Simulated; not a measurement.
LuVO4: input and output

The input, for the program (plane waves, PAW):

```yaml
crystal:
  lattice:
    - [-3.565448, 3.565448, 3.175296]
    - [3.565448, -3.565448, 3.175296]
    - [3.565448, 3.565448, -3.175296]
  atoms:
    - { symbol: Lu, position: [0.875, 0.125, 0.75] }
    - { symbol: Lu, position: [0.125, 0.875, 0.25] }
    - { symbol: V, position: [0.625, 0.375, 0.25] }
    - { symbol: V, position: [0.375, 0.625, 0.75] }
    - { symbol: O, position: [0.6449, 0.2076, 0.4373] }
    - { symbol: O, position: [0.2076, 0.2703, 0.5627] }
    - { symbol: O, position: [0.2703, 0.2076, 0.0627] }
    - { symbol: O, position: [0.2076, 0.6449, 0.9373] }
    - { symbol: O, position: [0.3551, 0.7924, 0.5627] }
    - { symbol: O, position: [0.7924, 0.3551, 0.0627] }
    - { symbol: O, position: [0.7297, 0.7924, 0.9373] }
    - { symbol: O, position: [0.7924, 0.7297, 0.4373] }
  symmetry: { tolerance: 0.0003 }
kpoints:
  mp_grid: { grid: [5, 5, 5], shift: [0, 0, 0] }
  band_path:
    path:
      - [0.0, 0.0, 0.0]
      - [0.0, 0.0, 0.5]
      - [-0.5, 0.5, 0.5]
      - [0.0, 0.0, 0.0]
      - [0.4482806, 0.4482806, -0.4482806]
    npoints: 13
magnetization:
  noncollinear: true
  spin_orbit: true
scf:
  occupations: { method: fermi_dirac }
  lower_state_search: "off"
  max_iter: 200
hamiltonian:
  pseudopotentials: { kind: paw_fr }
  xc: pbe
basis:
  ecutwfc: 420
  fft_grid_basis: typed
output:
  forces: true
  stress: true
  eigenvalues: true
  bader: true
  populations: true
  elf: true
  write_potential: true
  volumetric_format: npy
  dos:
    e_range: [-12, 8]
    de: 0.05
    projected: { site_lists: { Lu: [Lu], O: [O], V: [V] } }
    method: { smearing: { sigma: 0.1, scheme: gaussian } }
checkpoint:
  read: saved_state
```

The saved state is an earlier solution for the same cell, perhaps on another mesh. The state carries no moments; the state need not be the lowest.

Parts of the output:

```
Lu: projections on atomic orbitals take those of the free atom [Kr 4d10] 4f14 5s2 5p6 5d1 6s2, of charge +0.00 (hamiltonian.pseudopotentials.projection_atoms); the dataset's partial waves leave at most 6.8e-7 of an orbital's norm unspanned inside its sphere
Pseudopotentials: kind: paw_fr
Pseudopotential: Lu, paw_fr, valence charge 25, recommended cutoff 420 eV (normal), Lu.paw#standard-fr
Pseudopotential: V, paw_fr, valence charge 13, recommended cutoff 420 eV (normal), V.paw#standard-fr
Pseudopotential: O, paw_fr, valence charge 6, recommended cutoff 420 eV (normal), O.paw#standard-fr
Functional definition: PBE
  exchange = pbe_x(kappa = kappa, mu = beta*pi^2/3)
  correlation = pbe_c(beta = beta)
Crystal: 12 atoms, lattice volume = 161.463 Å³
Basis set: ecut = 420 eV, 3111 PW (Γ), exchange–correlation on 80×80×80 points (8 copies of the dense FFT grid, shifted against one another)
Bands: 150, of which v1, the nominal top of the filled ones, is band 124 counted from 1 (123 counted from 0)
Symmetry: 16 space group operations + 16 with time reversal
Magnetic group: BNS 141.552 (UNI 1212), of the structure as read, at distance tolerance 1.6e-3 Å
k-points: 18 of 125
Initial density: read from a saved state, or passed on in memory by an earlier SCF of this step, an earlier step, the calling program or the single point that the run made first
Functional: x = pbe(κ = 0.804, μ = 0.2195), c = pbe(β = 0.0667)
SCF iter   1: F=—  Δρ=6.40e-3  dr2=4.64e-3  dr2_m=0.00e0 (ungated)  |M|=0.00e0 ∫|m|=0.00e0 μB
SCF iter   2: F=—  Δρ=4.54e-3  dr2=2.23e-3  dr2_m=0.00e0 (ungated)  |M|=0.00e0 ∫|m|=0.00e0 μB
SCF iter   3: F=—  Δρ=1.41e-3  dr2=2.22e-3  dr2_m=0.00e0 (ungated)  |M|=0.00e0 ∫|m|=0.00e0 μB
SCF iter   4: F=—  Δρ=1.44e-4  dr2=3.08e-5  dr2_m=0.00e0 (ungated)  |M|=0.00e0 ∫|m|=0.00e0 μB
SCF iter   5: F=—  Δρ=7.02e-5  dr2=9.73e-6  dr2_m=0.00e0 (ungated)  |M|=0.00e0 ∫|m|=0.00e0 μB
SCF iter   6: F=—  Δρ=3.11e-5  dr2=2.15e-6  dr2_m=0.00e0 (ungated)  |M|=0.00e0 ∫|m|=0.00e0 μB
SCF iter   7: F=—  Δρ=2.19e-5  dr2=7.80e-7  dr2_m=0.00e0 (ungated)  |M|=0.00e0 ∫|m|=0.00e0 μB
SCF iter   8: F=—  Δρ=1.13e-5  dr2=1.82e-7  dr2_m=0.00e0 (ungated)  |M|=0.00e0 ∫|m|=0.00e0 μB
SCF iter   9: F=-39879.5401 eV  Δρ=4.23e-6  dr2=3.04e-8  dr2_m=0.00e0 (ungated)  |M|=0.00e0 ∫|m|=0.00e0 μB
Magnetization: |M| = 0.0000 μB,  M = (+0.0000, +0.0000, +0.0000) μB
Absolute magnetization: 0.0000 μB (∫|m|)
  site 0: m = (+0.0000, +0.0000, +0.0000) μB, |m| = 0.0000 μB  (R = 0.94 Å)
  site 1: m = (+0.0000, +0.0000, +0.0000) μB, |m| = 0.0000 μB  (R = 0.94 Å)
  site 2: m = (+0.0000, +0.0000, +0.0000) μB, |m| = 0.0000 μB  (R = 0.70 Å)
  site 3: m = (+0.0000, +0.0000, +0.0000) μB, |m| = 0.0000 μB  (R = 0.70 Å)
  site 4: m = (+0.0000, +0.0000, +0.0000) μB, |m| = 0.0000 μB  (R = 0.70 Å)
  site 5: m = (+0.0000, +0.0000, +0.0000) μB, |m| = 0.0000 μB  (R = 0.70 Å)
  site 6: m = (+0.0000, +0.0000, +0.0000) μB, |m| = 0.0000 μB  (R = 0.70 Å)
  site 7: m = (+0.0000, +0.0000, +0.0000) μB, |m| = 0.0000 μB  (R = 0.70 Å)
  site 8: m = (+0.0000, +0.0000, +0.0000) μB, |m| = 0.0000 μB  (R = 0.70 Å)
  site 9: m = (+0.0000, +0.0000, +0.0000) μB, |m| = 0.0000 μB  (R = 0.70 Å)
  site 10: m = (+0.0000, +0.0000, +0.0000) μB, |m| = 0.0000 μB  (R = 0.70 Å)
  site 11: m = (+0.0000, +0.0000, +0.0000) μB, |m| = 0.0000 μB  (R = 0.70 Å)
Free energy (F): -39879.5401 eV
Harris-Foulkes:  -39879.5401 eV  (|F-HF|=1.37e-8)
Internal energy: -39879.5401 eV  (E = F + TS)
E sigma→0 (E₀):  -39879.5401 eV
Entropy (-TS):    0.0000 eV (-0.000 meV/atom)
Fermi energy:    8.8970 eV
--- Stress (GPa, compression-positive) ---
       -1.5332       0.0000       0.0000
        0.0000      -1.5332       0.0000
        0.0000       0.0000      -1.8617
  P = ⅓ Tr σ = -1.6427 GPa (-16.427 kbar)
--- Löwdin populations: 12 sites ---
  site symbol       q [e]
     0     Lu     23.8536
     1     Lu     23.8536
     2      V     11.6336
     3      V     11.6336
     4      O      6.5884
     5      O      6.5884
     6      O      6.5884
     7      O      6.5884
     8      O      6.5884
     9      O      6.5884
    10      O      6.5884
    11      O      6.5884
  spilling = 0.0026 (of n_electrons = 124.0000)
--- Bader charges: 12 sites ---
  site symbol  charge [e]  shift [e]  m_x [muB]  m_y [muB]  m_z [muB]
     0     Lu      2.2474     0.0004     0.0000     0.0000     0.0000
     1     Lu      2.2474     0.0004     0.0000     0.0000     0.0000
     2      V      2.1810     0.0137     0.0000     0.0000     0.0000
     3      V      2.1810     0.0137     0.0000     0.0000     0.0000
     4      O     -1.1071     0.0035     0.0000     0.0000     0.0000
     5      O     -1.1071     0.0035     0.0000     0.0000     0.0000
     6      O     -1.1071     0.0035     0.0000     0.0000     0.0000
     7      O     -1.1071     0.0035     0.0000     0.0000     0.0000
     8      O     -1.1071     0.0035     0.0000     0.0000     0.0000
     9      O     -1.1071     0.0035     0.0000     0.0000     0.0000
    10      O     -1.1071     0.0035     0.0000     0.0000     0.0000
    11      O     -1.1071     0.0035     0.0000     0.0000     0.0000
```

Origin: a database entry at a rescaled volume. Caveats: started without moments under time reversal, so no moment could form.

The run behind this (12 atoms in its input) needed 1.8 min (wall time) on 4 threads (processor not recorded). The program was a development build.
